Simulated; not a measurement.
Input, command and steps of a relaxation.

```yaml
crystal:
  lattice:
    - [4.0379997486, 0.0, 0.0]
    - [-2.0189998743, 3.4970103628, 0.0]
    - [0.0, 0.0, 6.836]
  atoms:
    - { symbol: Ca, position: [0.0, 0.0, 0.0] }
    - { symbol: Zn, position: [0.3333333333, 0.6666666667, 0.6318] }
    - { symbol: Zn, position: [0.6666666667, 0.3333333333, 0.3682] }
    - { symbol: P, position: [0.3333333333, 0.6666666667, 0.2606] }
    - { symbol: P, position: [0.6666666667, 0.3333333333, 0.7394] }
basis:
  ecutwfc: 420
kpoints:
  mp_grid: { grid: [12, 12, 4] }
hamiltonian:
  xc: pbe
scf:
  occupations: { method: gaussian, width: 0.02 }
output:
  forces: true
  stress: true
  eigenvalues: true
  write_density: true
  write_potential: true
  elf: true
  volumetric_format: npy
relax:
  adjacent_minimum: "off"
  f_tol: 0.005
  max_steps: 80
  cell: { stress_tol: 0.05 }
```

```bash
dft run input.yaml --threads 1 --pin off --max-ram 2560MiB --backend cpu --events-out ev --progress --plain --runs-dir out
```

Theory: DFT PBE, scalar-relativistic, plane waves, PAW.

Of 5 frames 4 are shown, positions in Å and forces in eV/Å; the SCF threshold varies from step to step. Steps run on the plane waves of an earlier cell, with a Pulay correction in the pressure. The basis is chosen afresh for the last frame, the zero of the energies, and at times for earlier ones too; energy and pressure step there, also at an unchanged geometry.

```xyz
5
Lattice="4.0380 0.0000 0.0000 -2.0190 3.4970 0.0000 0.0000 0.0000 6.8360" Properties=species:S:1:pos:R:3:forces:R:3 pbc="T T T" step=1 free_energy_over_end_meV_per_atom=0.26 pressure_GPa=0.08
Ca    0.0000    0.0000    0.0000    0.0000    0.0000    0.0000
Zn    0.0000    2.3313    4.3190    0.0000    0.0000    0.0486
Zn    2.0190    1.1657    2.5170    0.0000    0.0000   -0.0486
P     0.0000    2.3313    1.7815    0.0000    0.0000    0.0667
P     2.0190    1.1657    5.0545    0.0000    0.0000   -0.0667
5
Lattice="4.0448 0.0000 0.0000 -2.0224 3.5029 0.0000 0.0000 0.0000 6.8384" Properties=species:S:1:pos:R:3:forces:R:3 pbc="T T T" step=2 free_energy_over_end_meV_per_atom=0.08 pressure_GPa=-0.11
Ca    0.0000    0.0000    0.0000    0.0000    0.0000    0.0000
Zn    0.0000    2.3353    4.3275    0.0000    0.0000    0.0290
Zn    2.0224    1.1676    2.5109    0.0000    0.0000   -0.0290
P     0.0000    2.3353    1.7913    0.0000    0.0000   -0.0067
P     2.0224    1.1676    5.0471    0.0000    0.0000    0.0067
5
Lattice="4.0442 0.0000 0.0000 -2.0221 3.5024 0.0000 0.0000 0.0000 6.8325" Properties=species:S:1:pos:R:3:forces:R:3 pbc="T T T" step=3 free_energy_over_end_meV_per_atom=0.03 pressure_GPa=-0.04
Ca    0.0000    0.0000    0.0000    0.0000    0.0000    0.0000
Zn    0.0000    2.3349    4.3274    0.0000    0.0000    0.0141
Zn    2.0221    1.1675    2.5050    0.0000    0.0000   -0.0141
P     0.0000    2.3349    1.7890    0.0000    0.0000   -0.0015
P     2.0221    1.1675    5.0435    0.0000    0.0000    0.0015
5
Lattice="4.0415 0.0000 0.0000 -2.0208 3.5001 0.0000 0.0000 0.0000 6.8375" Properties=species:S:1:pos:R:3:forces:R:3 pbc="T T T" step=5 free_energy_over_end_meV_per_atom=0.00 pressure_GPa=0.01
Ca    0.0000    0.0000    0.0000    0.0000    0.0000    0.0000
Zn    0.0000    2.3334    4.3335    0.0000    0.0000    0.0004
Zn    2.0208    1.1667    2.5040    0.0000    0.0000   -0.0004
P     0.0000    2.3334    1.7910    0.0000    0.0000   -0.0022
P     2.0208    1.1667    5.0465    0.0000    0.0000    0.0022
```

The run took 2.3 min on 1 thread of Intel(R) Xeon(R) Processor @ 2.50GHz (Skylake/Cascade Lake), on a shared host, peak memory 0.5 GiB.